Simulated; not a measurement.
Geometry optimisation: input, command and trajectory.

```yaml
crystal:
  lattice:
    - [2.6938679161, 0.0, 0.0]
    - [-1.3469339581, 2.3329580498, 0.0]
    - [0.0, 0.0, 4.0706170475]
  atoms:
    - { symbol: Li, position: [0.0, 0.0, 0.5] }
    - { symbol: Pt, position: [0.6666666667, 0.3333333333, 0.0] }
basis:
  ecutwfc: 500
kpoints:
  mp_grid: { grid: [18, 18, 10] }
hamiltonian:
  xc: r2scan
scf:
  occupations: { method: gaussian, width: 0.1 }
output:
  forces: true
  stress: true
  eigenvalues: true
relax:
  adjacent_minimum: "off"
  f_tol: 0.01
  max_steps: 30
  cell: { stress_tol: 0.1, fix: [volume] }
```

```bash
dft run input.yaml --threads 1 --pin off --max-ram 2560MiB --backend cpu --events-out ev --progress --plain --runs-dir out
```

Theory: DFT r2SCAN, scalar-relativistic, plane waves, PAW.

The volume is held at 0.94 times that of the relaxed cell.

Of 4 frames 3 are shown, positions in Å and forces in eV/Å; the SCF threshold varies from step to step. Steps run on the plane waves of an earlier cell, with a Pulay correction in the pressure. The basis is chosen afresh for the last frame, the zero of the energies, and at times for earlier ones too; energy and pressure step there, also at an unchanged geometry.

```xyz
2
Lattice="2.6939 0.0000 0.0000 -1.3469 2.3330 0.0000 0.0000 0.0000 4.0706" Properties=species:S:1:pos:R:3:forces:R:3 pbc="T T T" step=1 free_energy_over_end_meV_per_atom=0.83 pressure_GPa=8.95
Li    0.0000    0.0000    2.0353    0.0000    0.0000    0.0000
Pt    1.3469    0.7777    0.0000    0.0000    0.0000    0.0000
2
Lattice="2.7068 0.0000 0.0000 -1.3534 2.3442 0.0000 0.0000 0.0000 4.0317" Properties=species:S:1:pos:R:3:forces:R:3 pbc="T T T" step=2 free_energy_over_end_meV_per_atom=0.03 pressure_GPa=8.14
Li    0.0000    0.0000    2.0158    0.0000    0.0000    0.0000
Pt    1.3534    0.7814    0.0000    0.0000    0.0000    0.0000
2
Lattice="2.7048 0.0000 0.0000 -1.3524 2.3424 0.0000 0.0000 0.0000 4.0378" Properties=species:S:1:pos:R:3:forces:R:3 pbc="T T T" step=4 free_energy_over_end_meV_per_atom=0.00 pressure_GPa=8.27
Li    0.0000    0.0000    2.0189    0.0000    0.0000    0.0000
Pt    1.3524    0.7808    0.0000    0.0000    0.0000    0.0000
```

Time: 2.1 min on 1 thread of Arm Neoverse N1, on a shared host, peak memory 0.47 GiB.

Spin–orbit coupling is left out, which can shift energies with elements as heavy as these.